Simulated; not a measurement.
A run of the program is set up as follows.

Contents of input.yaml:

```yaml
crystal:
  lattice:
    - [2.037513, -6.223262, 0.0]
    - [2.037513, 6.223262, 0.0]
    - [0.0, 0.0, 4.44976]
  atoms:
    - { symbol: Cs, position: [0.374935, 0.625065, 0.25] }
    - { symbol: Cs, position: [0.625065, 0.374935, 0.75] }
    - { symbol: O, position: [0.116821, 0.883179, 0.25] }
    - { symbol: O, position: [0.883179, 0.116821, 0.75] }
hamiltonian:
  xc: pbesol
  pseudopotentials: { kind: paw }
kpoints:
  mp_grid: { grid: [4, 4, 4] }
scf:
  occupations: { method: fermi_dirac, width: 0.05 }
  n_extra_bands: 10
output:
  forces: true
  stress: true
  eigenvalues: true
  dos: { projected: true, de: 0.05, nscf_kmesh: { grid: [6, 6, 6] } }
  write_density: true
  write_potential: true
  elf: true
  volumetric_format: npy
```

Potentials or basis: built-in PAW.

Run with:

```console
$ dft run input.yaml --threads 2 --pin off --max-ram 5632MiB --backend cpu --events-out ev --progress --plain --runs-dir out
```

Task: Estimate the pressure.

Result: -3.2 GPa.

Task: What does it give for the density of states at the Fermi level?

Result: 19.91 states/eV per cell.

Forces on the atoms (eV/Å):
```
Cs   0.000  0.027  0.000
Cs   0.000 -0.027  0.000
O    0.000 -0.074  0.000
O    0.000  0.074  0.000
```

Caveat: the k mesh is coarse (spacing up to 0.41 Å⁻¹), so the values aren't converged; the PAW data sets come from PBE, with cores solved anew for the run's functional, which leaves a small shift of forces and pressure; the density of states is complete only up to the lowest level of the last band computed. The run has no spin-orbit coupling, so splittings on Cs are missing.

The run behind this (4 atoms in its input) took 4.8 s of wall time on 2 threads of Arm Neoverse V2, with a peak memory of 0.41 GiB. The host was shared, so the time is rough. The program was a development build.
